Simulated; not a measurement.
# VClO: two electronic states of one cell

Aim: solve VClO (a database entry, slightly rescaled) from each of its saved states, at one geometry and mesh, and see which is lowest and how they differ.

Method: DFT, PBE, with U = 6.14 eV and J = 0.59 eV on V d, plane waves, PAW.

## (1) Geometry

It takes space group Pmmn (No. 59, orthorhombic). The conventional cell has a = 3.292 Å, b = 3.771 Å, c = 7.892 Å, α = 90.00°, β = 90.00°, γ = 90.00°. Around V (site symmetry mm2) lie 4 O at 1.96 to 2.08 Å and 2 Cl at 2.35 Å. Cl (site symmetry mm2) is surrounded by 2 V at 2.35 Å. Around O (site symmetry mm2) lie 4 V at 1.96 to 2.08 Å.

Structure file:

```
CELL_PARAMETERS angstrom
3.77141 0.00000 0.00000
0.00000 6.58500 0.00000
0.00000 0.00000 7.89202
ATOMIC_POSITIONS crystal
V 0.00000 0.25000 0.11480
V 0.00000 0.75000 0.11480
V 0.50000 0.00000 0.88520
V 0.50000 0.50000 0.88520
Cl 0.00000 0.00000 0.32790
Cl 0.00000 0.50000 0.32790
Cl 0.50000 0.25000 0.67210
Cl 0.50000 0.75000 0.67210
O 0.00000 0.00000 0.95420
O 0.00000 0.50000 0.95420
O 0.50000 0.25000 0.04580
O 0.50000 0.75000 0.04580
```

The states: A, V1 up, V2 up, V3 up, V4 up (collinear spin); B, V1 up, V2 down, V3 up, V4 down (collinear spin). Each run reads its own saved solution as saved_state.

## (2) State A: the run

input.yaml reads:

```yaml
crystal:
  lattice:
    - [3.77140738, 0.0, 0.0]
    - [0.0, 6.58499702, 0.0]
    - [0.0, 0.0, 7.89201915]
  atoms:
    - { symbol: V, position: [0.0, 0.25, 0.1148], spin: 2.0 }
    - { symbol: V, position: [0.0, 0.75, 0.1148], spin: 2.0 }
    - { symbol: V, position: [0.5, 0.0, 0.8852], spin: 2.0 }
    - { symbol: V, position: [0.5, 0.5, 0.8852], spin: 2.0 }
    - { symbol: Cl, position: [0.0, 0.0, 0.3279], spin: 0.0 }
    - { symbol: Cl, position: [0.0, 0.5, 0.3279], spin: 0.0 }
    - { symbol: Cl, position: [0.5, 0.25, 0.6721], spin: 0.0 }
    - { symbol: Cl, position: [0.5, 0.75, 0.6721], spin: 0.0 }
    - { symbol: O, position: [0.0, 0.0, 0.9542], spin: 0.0 }
    - { symbol: O, position: [0.0, 0.5, 0.9542], spin: 0.0 }
    - { symbol: O, position: [0.5, 0.25, 0.0458], spin: 0.0 }
    - { symbol: O, position: [0.5, 0.75, 0.0458], spin: 0.0 }
kpoints:
  mp_grid: { grid: [6, 3, 3], shift: [0, 0, 0] }
magnetization:
  spin_polarized: true
scf:
  occupations: { method: fermi_dirac }
  lower_state_search: "off"
  max_iter: 200
hamiltonian:
  pseudopotentials: { kind: paw }
  xc: pbe
  hubbard:
    projectors: all-electron-ortho-atomic
    sites: [{ species: V, l: d, u: 6.14, j: 0.59 }]
basis:
  ecutwfc: 420
  fft_grid_basis: typed
output:
  forces: true
  stress: true
  eigenvalues: true
  bader: true
  populations: true
  elf: true
  write_potential: true
  volumetric_format: npy
  dos:
    e_range: [-12, 8]
    de: 0.05
    projected: { site_lists: { Cl: [Cl], O: [O], V: [V] } }
  write_density: true
checkpoint:
  read: saved_state
```

The run is started by

```
$ dft run input.yaml --threads 2 --pin off --max-ram 5120MiB --backend cpu --events-out ev --progress --plain --runs-dir out
```

Standard output (excerpt; [...] marks lines left out):

```text
Warning: checkpoint.read: basis.xc_grid differs: saved 1, current 2 (points along each axis for each point of the dense box; where the key is left out runs that use forces, runs that use the stress, dielectric runs by a finite field, finite-displacement phonons, runs of [...]
Warning: RAYON_NUM_THREADS=2 ignored (pool sized by the plan → 2); use --threads N
V: projections on atomic orbitals take those of the free atom [Ne] 3s2 3p6 3d3 4s2, of charge +0.00 (hamiltonian.pseudopotentials.projection_atoms); the dataset's partial waves leave at most 5.8e-7 of an orbital's norm unspanned inside its sphere
Cl: projections on atomic orbitals take those of the free atom [Ne] 3s2 3p5, of charge +0.00 (hamiltonian.pseudopotentials.projection_atoms); the dataset's partial waves leave at most 2.1e-7 of an orbital's norm unspanned inside its sphere
O: projections on atomic orbitals take those of the free atom [He] 2s2 2p4, of charge +0.00 (hamiltonian.pseudopotentials.projection_atoms); the dataset's partial waves leave at most 1.9e-8 of an orbital's norm unspanned inside its sphere
[...]
Pseudopotentials: kind: paw
Pseudopotential: V, paw, valence charge 13, recommended cutoff 420 eV (normal), V.paw
Pseudopotential: Cl, paw, valence charge 7, recommended cutoff 420 eV (normal), Cl.paw
Pseudopotential: O, paw, valence charge 6, recommended cutoff 420 eV (normal), O.paw
Functional definition: PBE
[...]
Crystal: 12 atoms, lattice volume = 195.996 Å³
[...]
  atom   4  V      0.00000000    -0.00000000    -0.23571759
  atom   5  Cl    -0.00000000    -0.00000000     0.70692444
  atom   6  Cl    -0.00000000    -0.00000000     0.70692444
  atom   7  Cl    -0.00000000    -0.00000000    -0.70692444
  atom   8  Cl    -0.00000000    -0.00000000    -0.70692444
[...]
--- Stress (GPa, compression-positive) ---
        8.570694       0.000000       0.000000
        0.000000      10.272042       0.000000
        0.000000       0.000000       8.549136
  P = ⅓ Tr σ = 9.1306 GPa (91.306 kbar)
--- Band table (eV; the first three rows and the last of 32) ---
[...]
Occupation matrices written to <dir>
--- Löwdin populations: 12 sites ---
  site symbol       q [e]    m [muB]
     0      V     11.6210     1.9730
     1      V     11.6210     1.9730
     2      V     11.6210     1.9730
     3      V     11.6210     1.9730
     4     Cl      7.3899     0.0023
     5     Cl      7.3899     0.0023
     6     Cl      7.3899     0.0023
     7     Cl      7.3899     0.0023
     8      O      6.8720     0.0091
     9      O      6.8720     0.0091
    10      O      6.8720     0.0091
    11      O      6.8720     0.0091
  spilling = 0.004501 (of n_electrons = 104.000000)
--- Bader charges: 12 sites ---
  site symbol  charge [e]  shift [e]    m [muB]
     0      V      1.9352     0.0004     1.8564
     1      V      1.9351     0.0004     1.8564
     2      V      1.9351     0.0004     1.8564
     3      V      1.9352     0.0004     1.8564
     4     Cl     -0.6402     0.0006     0.0523
     5     Cl     -0.6402     0.0006     0.0523
     6     Cl     -0.6402     0.0006     0.0523
     7     Cl     -0.6402     0.0006     0.0523
     8      O     -1.2950     0.0003     0.0913
     9      O     -1.2950     0.0003     0.0913
    10      O     -1.2950     0.0003     0.0913
    11      O     -1.2950     0.0003     0.0913
  estimated error of the sums over rays = 3.9e-4 e
```

It took 77 s on 2 threads of Arm Neoverse V1, shared host; peak memory 0.74 GiB.

## (3) State A: levels and charges

Counts of states in windows (eV from the Fermi level; tetrahedra), total and projected:

| from | to | total | up | down | Cl p | O p | V d |
| --- | --- | --- | --- | --- | --- | --- | --- |
| -9.0 | -8.0 | 0.01 | 0.01 | 0.00 | 0.00 | 0.00 | 0.00 |
| -8.0 | -7.0 | 2.04 | 2.04 | 0.00 | 0.12 | 0.89 | 0.94 |
| -7.0 | -6.0 | 4.61 | 3.23 | 1.37 | 0.32 | 2.49 | 1.58 |
| -6.0 | -5.0 | 8.57 | 4.55 | 4.01 | 1.96 | 4.13 | 2.10 |
| -5.0 | -4.0 | 10.20 | 4.33 | 5.89 | 3.61 | 4.15 | 2.08 |
| -4.0 | -3.0 | 15.35 | 8.91 | 6.44 | 7.91 | 4.23 | 2.75 |
| -3.0 | -2.0 | 11.50 | 5.25 | 6.28 | 6.59 | 3.10 | 1.66 |
| -2.0 | -1.0 | 3.69 | 3.69 | 0.00 | 1.33 | 1.20 | 1.09 |
| -1.0 | 0.0 | 0.00 | 0.00 | 0.00 | 0.00 | 0.00 | 0.00 |
| 0.0 | 1.0 | 0.00 | 0.00 | 0.00 | 0.00 | 0.00 | 0.00 |
| 1.0 | 2.0 | 2.45 | 2.45 | 0.00 | 0.07 | 0.07 | 2.24 |
| 2.0 | 3.0 | 6.05 | 2.62 | 3.43 | 0.21 | 0.24 | 5.31 |

On the mesh the valence top lies at -1.51 eV and the conduction bottom at 1.53 eV on this scale.

By element, from the tables in the log (a charge is positive for electrons lost): Löwdin charges also hold the electrons that the projection spills.

| element | atoms | Bader charge (e) | Bader volume (Å³) | Löwdin charge (e) | Bader moment, size (μB) |
| --- | --- | --- | --- | --- | --- |
| V | 4 | +1.94 | 8.4 | +1.38 | 1.86 |
| Cl | 4 | -0.64 | 28.6 | -0.39 | 0.05 |
| O | 4 | -1.29 | 12.0 | -0.87 | 0.09 |

The Löwdin projection spills 0.5 % of the electrons and depends on the orbitals chosen; where it disagrees with Bader's partition, neither is an observable.

Eigenvalues of the corrected shells' occupation matrices:

```
atom  shell  spin               eigenvalues
  V1      d    up  0.11 0.24 0.24 0.99 0.99
  V1      d  down  0.05 0.06 0.10 0.20 0.22
  V2      d    up  0.11 0.24 0.24 0.99 0.99
  V2      d  down  0.05 0.06 0.10 0.20 0.22
  V3      d    up  0.11 0.24 0.24 0.99 0.99
  V3      d  down  0.05 0.06 0.10 0.20 0.22
  V4      d    up  0.11 0.24 0.24 0.99 0.99
  V4      d  down  0.05 0.06 0.10 0.20 0.22
```

The main site moments: V1 up, V2 up, V3 up, V4 up.

## (4) Run from state B

input.yaml reads:

```yaml
crystal:
  lattice:
    - [3.77140738, 0.0, 0.0]
    - [0.0, 6.58499702, 0.0]
    - [0.0, 0.0, 7.89201915]
  atoms:
    - { symbol: V, position: [0.0, 0.25, 0.1148], spin: 2.0 }
    - { symbol: V, position: [0.0, 0.75, 0.1148], spin: -2.0 }
    - { symbol: V, position: [0.5, 0.0, 0.8852], spin: 2.0 }
    - { symbol: V, position: [0.5, 0.5, 0.8852], spin: -2.0 }
    - { symbol: Cl, position: [0.0, 0.0, 0.3279] }
    - { symbol: Cl, position: [0.0, 0.5, 0.3279] }
    - { symbol: Cl, position: [0.5, 0.25, 0.6721] }
    - { symbol: Cl, position: [0.5, 0.75, 0.6721] }
    - { symbol: O, position: [0.0, 0.0, 0.9542] }
    - { symbol: O, position: [0.0, 0.5, 0.9542] }
    - { symbol: O, position: [0.5, 0.25, 0.0458] }
    - { symbol: O, position: [0.5, 0.75, 0.0458] }
kpoints:
  mp_grid: { grid: [6, 3, 3], shift: [0, 0, 0] }
  band_path:
    path:
      - [0.0, 0.0, 0.0]
      - [0.0, -1.0, 0.0]
      - [0.5, -1.0, 0.0]
      - [0.5, 0.0, 0.0]
      - [0.0, 0.0, 0.0]
      - [0.0, 0.0, 0.5]
      - [0.0, -1.0, 0.5]
      - [0.5, -1.0, 0.5]
      - [0.5, 0.0, 0.5]
      - [0.0, 0.0, 0.5]
      - [0.0, -1.0, 0.0]
    npoints: 7
magnetization:
  spin_polarized: true
scf:
  occupations: { method: fermi_dirac }
  lower_state_search: "off"
  max_iter: 200
hamiltonian:
  pseudopotentials: { kind: paw }
  xc: pbe
  hubbard:
    projectors: all-electron-ortho-atomic
    sites: [{ species: V, l: d, u: 6.14, j: 0.59 }]
basis:
  ecutwfc: 420
  fft_grid_basis: typed
output:
  forces: true
  stress: true
  eigenvalues: true
  bader: true
  populations: true
  elf: true
  write_potential: true
  volumetric_format: npy
  dos:
    e_range: [-12, 8]
    de: 0.05
    projected: { site_lists: { Cl: [Cl], O: [O], V: [V] } }
  write_density: true
checkpoint:
  read: saved_state
```

The run is started by

```
$ dft run input.yaml --threads 2 --pin off --max-ram 5120MiB --backend cpu --events-out ev --progress --plain --runs-dir out
```

Standard output (excerpt; [...] marks lines left out):

```text
Warning: checkpoint.read: basis.xc_grid differs: saved 1, current 2 (points along each axis for each point of the dense box; where the key is left out runs that use forces, runs that use the stress, dielectric runs by a finite field, finite-displacement phonons, runs of [...]
Warning: RAYON_NUM_THREADS=2 ignored (pool sized by the plan → 2); use --threads N
V: projections on atomic orbitals take those of the free atom [Ne] 3s2 3p6 3d3 4s2, of charge +0.00 (hamiltonian.pseudopotentials.projection_atoms); the dataset's partial waves leave at most 5.8e-7 of an orbital's norm unspanned inside its sphere
Cl: projections on atomic orbitals take those of the free atom [Ne] 3s2 3p5, of charge +0.00 (hamiltonian.pseudopotentials.projection_atoms); the dataset's partial waves leave at most 2.1e-7 of an orbital's norm unspanned inside its sphere
[...]
--- Löwdin populations: 12 sites ---
  site symbol       q [e]    m [muB]
     0      V     11.6207     1.9469
     1      V     11.6207    -1.9469
     2      V     11.6207     1.9469
     3      V     11.6207    -1.9469
     4     Cl      7.3886    -0.0023
     5     Cl      7.3886     0.0023
     6     Cl      7.3886    -0.0023
     7     Cl      7.3886     0.0023
     8      O      6.8734     0.0069
     9      O      6.8734    -0.0069
    10      O      6.8734     0.0069
    11      O      6.8734    -0.0069
  spilling = 0.004515 (of n_electrons = 104.000000)
--- Bader charges: 12 sites ---
  site symbol  charge [e]  shift [e]    m [muB]
     0      V      1.9368     0.0003     1.8336
     1      V      1.9368     0.0003    -1.8336
     2      V      1.9368     0.0003     1.8336
     3      V      1.9368     0.0003    -1.8336
     4     Cl     -0.6401     0.0006    -0.0014
     5     Cl     -0.6401     0.0006     0.0014
     6     Cl     -0.6401     0.0006    -0.0014
     7     Cl     -0.6401     0.0006     0.0014
     8      O     -1.2967     0.0003     0.0459
     9      O     -1.2967     0.0003    -0.0459
    10      O     -1.2967     0.0003     0.0459
    11      O     -1.2967     0.0003    -0.0459
  estimated error of the sums over rays = 4.0e-4 e
```

Wall time 1.9 min (2 threads of Arm Neoverse V1, shared host); peak memory 1.6 GiB.

## (5) What state B looks like

Counts of states in windows (eV from the Fermi level; tetrahedra), total and projected:

```
from    to  total    up  down  Cl p   O p   V d
-8.0  -7.0   2.16  1.08  1.08  0.11  1.04  0.90
-7.0  -6.0   4.71  2.35  2.35  0.35  2.39  1.75
-6.0  -5.0   8.41  4.21  4.21  1.92  3.92  2.21
-5.0  -4.0   9.58  4.79  4.79  3.14  4.36  1.75
-4.0  -3.0  15.35  7.68  7.68  8.11  3.98  2.81
-3.0  -2.0  11.97  5.98  5.98  6.87  3.20  1.70
-2.0  -1.0   3.79  1.90  1.90  1.35  1.30  1.08
-1.0   0.0   0.00  0.00  0.00  0.00  0.00  0.00
 0.0   1.0   0.00  0.00  0.00  0.00  0.00  0.00
 1.0   2.0   2.75  1.38  1.38  0.07  0.08  2.52
 2.0   3.0   5.24  2.62  2.62  0.18  0.18  4.63
 3.0   4.0  12.42  6.21  6.21  0.91  1.14  9.58
```

On the mesh the valence top lies at -1.65 eV and the conduction bottom at 1.68 eV on this scale.

Gathered by element (positive charge: electrons given up): Löwdin charges also hold the electrons that the projection spills.

```csv
element,atoms,Bader charge (e),Bader volume (Å³),Löwdin charge (e),"Bader moment, size (μB)"
V,4,+1.94,8.4,+1.38,1.83
Cl,4,-0.64,28.6,-0.39,0.00
O,4,-1.30,12.0,-0.87,0.05
```

Löwdin charges rest on a small set of atomic orbitals that misses 0.5 % of the electrons, so they need not add up to the cell's charge and can differ from Bader's even in sign.

Eigenvalues of the corrected shells' occupation matrices:

```csv
atom,shell,spin,eigenvalues
V1,d,up,0.11 0.23 0.24 0.99 0.99
V1,d,down,0.05 0.06 0.10 0.21 0.22
V2,d,up,0.05 0.06 0.10 0.21 0.22
V2,d,down,0.11 0.23 0.24 0.99 0.99
V3,d,up,0.11 0.23 0.24 0.99 0.99
V3,d,down,0.05 0.06 0.10 0.21 0.22
V4,d,up,0.05 0.06 0.10 0.21 0.22
V4,d,down,0.11 0.23 0.24 0.99 0.99
```

The main site moments: V1 up, V2 down, V3 up, V4 down.

## (6) Comparison

```csv
state,free energy (meV/atom),largest site moment (μB),size of the net moment (μB/cell),gap (eV),pressure (GPa),largest force (eV/Å),SCF cycles
A,1.3,1.52,8.00,3.03,9.1,0.71,9
B,0.0,1.50,0.00,3.26,9.0,0.71,10
```

State B lies lowest, 1.3 meV per atom under state A. Gaps that take in a band path and gaps read on the mesh alone aren't sampled alike. Every run converged, so convergence alone does not show that a state is the lowest.
